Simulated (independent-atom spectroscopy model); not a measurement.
Neutron scattering length density of Yb₂SeO₂

Material: Yb₂SeO₂, density 9.251 g/cm³ (from a cell in the Crystallography Open Database). Computed from tabulated neutron scattering lengths and cross sections; absorption goes as the wavelength, and magnetic scattering is left out.

Wavelength 6 Å.

```
Scattering length density                                : 5.41 × 10⁻⁶ Å⁻²
Critical q                                               : 0.0165 Å⁻¹
Absorption coefficient                                   : 3.31 cm⁻¹
Incoherent coefficient                                   : 0.101 cm⁻¹
N × coherent cross section (no crystal structure)        : 0.674 cm⁻¹
1/e length, absorption and incoherent                    : 2.93 mm
X-ray scattering length density at Cu Kα (rₑNΣf₁, Henke) : 60.0 × 10⁻⁶ Å⁻²
```
